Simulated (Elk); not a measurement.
CoO: equation of state with PBE

The system is CoO.

```
Co O
1.0
     0.00000    2.13150    2.13150
     2.13150    0.00000    2.13150
     2.13150    2.13150    0.00000
Co O
1 1
Direct
  0.00000 0.00000 0.00000
  0.50000 0.50000 0.50000
```

* Program: Elk 11.2.3 (patched build)
* Task: equation of state
* Functional: PBE
* Potentials or basis: APW+lo converged
* rgkmax: 10
* k mesh: 11 × 11 × 11
* Occupations: fermi-dirac, width 0.05 eV
* Spin: collinear spin, ferromagnetic start
* Seed fields in the spheres: [2.0, 0.0] a.u.

```
Equilibrium volume                      : 9.56 Å³/atom
Bulk modulus                            : 170 GPa
Pressure derivative of the bulk modulus : 3.1
```

Energy against volume, from the lowest point:
```
volume (Å³/atom)  energy (meV/atom)
           9.103              12.32
           9.297               3.83
           9.490               0.00
           9.684               0.48
           9.878               4.89
          10.071              12.95
          10.265              24.35
```

All runs of the series together: 11 min on 4 threads of Arm Neoverse V1 (shared host).

Caveat: no other magnetic states were tried.
